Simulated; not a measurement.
Strain response of AlGaP2

The calculation used an electronic-structure code, DFT PBE, scalar-relativistic, plane waves, PAW. Run with 420 eV cutoff, 8×8×6 k-mesh, Gaussian smearing of 0.02 eV, no spin polarisation.

The relaxed crystal:

```
CELL_PARAMETERS angstrom
3.89608 0.00000 0.00000
0.00000 3.89608 0.00000
0.00000 0.00000 5.50200
ATOMIC_POSITIONS crystal
Al 0.50000 0.50000 0.50000
Ga 0.00000 0.00000 0.00000
P 0.00000 0.50000 0.25116
P 0.50000 0.00000 0.74884
```

Deformation: shear that moves c along a by the strain times its height over the a-b plane, the cell held and the atoms relaxed, all within the symmetry that the strain leaves. Energies are extrapolated to zero smearing. Gaps are Kohn–Sham gaps over the whole zone.

```csv
strain (%),ΔE (meV/atom),a (Å),b (Å),c (Å),gap (eV)
+0.0,0.0,3.896,3.896,5.502,1.63
+1.5,0.9,3.896,3.896,5.503,1.55
+3.0,3.6,3.896,3.896,5.504,1.43
+4.5,8.2,3.896,3.896,5.508,1.29
+6.0,14.5,3.896,3.896,5.512,1.16
+9.0,32.5,3.896,3.896,5.524,0.91
```

What stiffness (1/V) d²E/dε² at zero strain does a cubic fit over all points give?

A cubic fit gives (1/V) d²E/dε² = 62 GPa at zero strain (the shear constant for this plane and direction).

Cost: 12 of the runs behind this (inputs of 4 atoms) took 2.9 to 25 s of wall time each (median 19 s), on one thread of AMD EPYC 9R45 (Zen 5). Of these: PBE single point, 2.9 s; PBE relaxation (5 runs), 21 to 25 s each. Each time covers all that its run computed. The hosts were shared, so the times are rough. The program was a development build.
